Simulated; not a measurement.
# Sensitivity of the gradients in Na₃La₂B₃O₉ to the input

Cell: a computed structure from the Materials Project (it need not be an observed phase), taken as it stands.

```cif
data_Na3La2B3O9
_symmetry_space_group_name_H-M 'Amm2'
_symmetry_Int_Tables_number 38
_cell_length_a 5.1831
_cell_length_b 11.3865
_cell_length_c 7.3549
_cell_angle_alpha 90.000
_cell_angle_beta 90.000
_cell_angle_gamma 90.000
loop_
_atom_site_label
_atom_site_type_symbol
_atom_site_symmetry_multiplicity
_atom_site_Wyckoff_symbol
_atom_site_fract_x
_atom_site_fract_y
_atom_site_fract_z
Na1 Na 2 a 0.0000 0.0000 0.4576
Na2 Na 2 b 0.5000 0.0000 0.1291
Na3 Na 2 b 0.5000 0.0000 0.7115
La La 4 d 0.0000 0.7132 0.3301
B6 B 4 e 0.5000 0.7851 0.5067
B7 B 2 a 0.0000 0.0000 0.0580
O9 O 2 a 0.0000 0.0000 0.8677
O10 O 4 d 0.0000 0.1051 0.1503
O11 O 4 e 0.5000 0.3250 0.4247
O12 O 8 f 0.2664 0.8411 0.5418
```

One atom of each set is listed; the run and its k-mesh use a cell of 17 atoms with edges of 5.18, 6.78, 6.78 Å.

Reference run. All values are calculated (DFT, PBE, plane waves and PAW, scalar-relativistic, 420 eV cutoff, Γ-centred 5×4×4 k-points, Fermi–Dirac smearing 0.02 eV), not measured.

(1) The input is changed as follows: `hamiltonian.dispersion`: not typed → d4; `hamiltonian.hubbard`: not typed → {sites: [{species: La, l: f, u_eff: 2.0}], double_counting: fll}. What happens to V_zz (10²¹ V/m²) and η?

## Answers

(1) 

| site | V_zz reference | η reference | V_zz changed | η changed |
| --- | --- | --- | --- | --- |
| Na1 | -1.21 | 0.65 | -1.20 | 0.66 |
| Na2 | -1.07 | 0.34 | -1.07 | 0.35 |
| Na3 | -1.15 | 0.02 | -1.15 | 0.03 |
| La | 10.25 | 0.57 | 10.24 | 0.58 |
| B6 | 2.51 | 0.04 | 2.52 | 0.04 |
| B7 | 2.39 | 0.08 | 2.39 | 0.08 |
| O9 | -5.06 | 0.80 | -5.07 | 0.81 |
| O10 | -5.07 | 0.73 | -5.11 | 0.73 |
| O11 | -4.38 | 0.95 | -4.37 | 0.96 |
| O12 | -4.78 | 0.82 | -4.83 | 0.81 |

The largest change of V_zz is on O12, from -4.78 to -4.83. The whole tensor moves most on La, by 0.13 along its most changed direction. In per cent, |V_zz| changes by -1 to 0 on Na, 0 on La, 0 on B, 0 to +1 on O (all sites that start above 0.5). The dispersion term itself leaves the density as it is. SCF iterations: 8 and 12.

On the reference run: Without spin–orbit coupling (the program notes it for La) the gradients can shift by some per cent, and by up to a factor of two, as the program warns.

Of two timed runs behind this (inputs of 17 atoms), the shorter needed 49 s of wall time and the longer 69 s, on one thread of Arm Neoverse V2. Launch command: `dft run input.yaml --threads 1 --pin off --max-ram 2560MiB --backend cpu --events-out ev --progress --plain --runs-dir out`. The hosts were shared with other jobs. The program was a development build.
